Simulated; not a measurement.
Pa, body-centred tetragonal: geometry optimisation

Computed with DFT, RPBE, plane waves (420 eV) with PAW, scalar-relativistic. (PAW data from PBE, frozen cores regenerated.)

k-point mesh 13×13×11, Fermi-Dirac smearing 0.1 eV, no spin polarisation. The volume is held at 95.0 % of the element's usual volume; shape and atoms relax.

Starting structure:

```cif
data_structure
_symmetry_space_group_name_H-M 'P 1'
_symmetry_Int_Tables_number 1
_cell_length_a 3.1586
_cell_length_b 3.1586
_cell_length_c 3.1586
_cell_angle_alpha 104.708
_cell_angle_beta 104.708
_cell_angle_gamma 119.487
_cell_volume 23.69
loop_
_atom_site_label
_atom_site_type_symbol
_atom_site_fract_x
_atom_site_fract_y
_atom_site_fract_z
_atom_site_occupancy
Pa1 Pa 0.00000 0.00000 0.00000 1
```

Question: What cell and pressure does it end with?

Answer: C2/m (spin ignored) with a = 3.874 Å, c = 3.158 Å (c/a = 0.815), at 6.6 GPa.

Question: How much energy does the relaxation gain?

Answer: 1.4 meV per atom.

The k-point mesh keeps fewer symmetry operations than the starting structure has, so the cell can leave it.

Cost: the RPBE relaxation behind this took 8.5 s on 4 threads (processor not recorded). The program was a development build.
